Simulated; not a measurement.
This SnS structure is the end of a relaxation. It was relaxed at this level from a cell as deposited in COD.

Level of theory: DFT PBE, scalar-relativistic, plane waves, PAW. Cutoff 420 eV, Γ-centred mesh, Gaussian smearing, no spin polarisation.

```
Sn S
1.0
    11.44669    0.00000    0.00000
     0.00000    4.02543    0.00000
     0.00000    0.00000    4.44688
Sn S
4 4
Direct
  0.62159 0.25000 0.62978
  0.87841 0.75000 0.12978
  0.12159 0.25000 0.87022
  0.37841 0.75000 0.37022
  0.35000 0.25000 0.97682
  0.15000 0.75000 0.47682
  0.85000 0.25000 0.52318
  0.65000 0.75000 0.02318
```

Energies over the elements count from the elements' standard structures at the same level, with no fitted energy shifts. The references include grey tin.

Question: Find its symmetry and describe it.

Answer: Pnma (No. 62), the GeS type. Conventional cell: a = 11.447 Å, b = 4.025 Å, c = 4.447 Å. Around Sn lie 3 S at 2.66–2.69 Å; S is surrounded by 3 Sn at 2.66–2.69 Å.

Question: What is its formation energy per atom?

Answer: −0.457 eV/atom. A negative formation energy is needed for stability but isn't enough: competing phases decide.

Question: Is it a metal?

Answer: No, the gap on the 4×8×6 mesh is 1.05 eV.

The last run used a 4×8×6 mesh (in the run's order of axes) for its 8-atom cell and Gaussian smearing of 0.02 eV. Weakly bound directions are ill-defined at this level, which has no dispersion term. Kohn–Sham gaps at this level usually fall short of measured ones. The reference form of S is held partly by dispersion forces, which this level lacks. A structure relaxed within its symmetry needn't be a true minimum.

Wall-clock times with 8 atoms in the input, where recorded: PBE single point, 12 s; PBE cell relaxation, 6.5 min. They ran on one thread of Arm Neoverse V1. Launch command: `dft run input.yaml --threads 1 --pin off --max-ram 2560MiB --backend cpu --events-out ev --progress --plain --runs-dir out`. This isn't a like-for-like benchmark. The hosts were shared, so the times are rough. The program was a development build.
